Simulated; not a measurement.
# Spin–orbit splittings in TlI

```
Tl I
1.0
     4.19800    0.00000    0.00000
     0.00000    4.19800    0.00000
     0.00000    0.00000    4.19800
Tl I
1 1
Direct
  0.00000 0.00000 0.00000
  0.50000 0.50000 0.50000
```

Atom numbers follow the list: Tl1, I2.

The cell is COD entry 9008795, as deposited and not checked against the literature; nothing was relaxed.

All numbers are computed: DFT, PBE, all-electron LAPW, scalar-relativistic; DFT, PBE, all-electron LAPW, Dirac equation with spin-orbit coupling.

Numerical set-up: a Γ-centred 6×6×6 k mesh, Fermi–Dirac smearing of 0.03 eV, basis error target 0.5 meV/atom, no spin polarisation.

Levels between -8 and 5 eV, each run counted from its own valence-band top. Scalar levels are listed once for both spins; with the coupling every spinor state is counted. Levels near the edges of the range can cross them.

Problem. At Γ (0.000, 0.000, 0.000) the scalar-relativistic levels are -4.47, -1.00 (×3). What are they with spin–orbit coupling?

Solution. -4.54 (×2), -1.86 (×2), -0.81 (×4), 4.81 (×2).

Problem. At X (0.000, 0.500, 0.000) the scalar-relativistic levels are -5.60, -0.39 (×2), -0.08, 1.90, 4.71 (×2). What are they with spin–orbit coupling?

Solution. -5.69 (×2), -1.12 (×2), -0.18 (×2), 0.00 (×2), 1.59 (×2), 4.11 (×2).

Problem. At R (0.500, 0.500, 0.500) the scalar-relativistic levels are -3.43, -1.79 (×3), 1.62 (×3). What are they with spin–orbit coupling?

Solution. -3.49 (×2), -2.47 (×2), -1.67 (×4), 0.76 (×2), 1.80 (×4).

Problem. Without the coupling the gap is 1.62 eV, indirect from the line Γ–R (0.5, 0.5, 0.5) to R (0.5, 0.5, 0.5). And with it?

Solution. 0.76 eV, indirect from X (0, 0.5, 0) to R (0.5, 0.5, 0.5).

Cost: of two timed runs behind this (inputs of 2 atoms), the shorter took 26 s of wall time and the longer 67 s, on one thread of Arm Neoverse V1 or Intel Xeon Platinum 8488C (Sapphire Rapids). Launch command: `dft run input.yaml --threads 1 --pin off --max-ram 2048MiB --backend cpu --events-out ev --progress --plain --runs-dir out`. The hosts were shared, so the times are rough. The program was a development build.
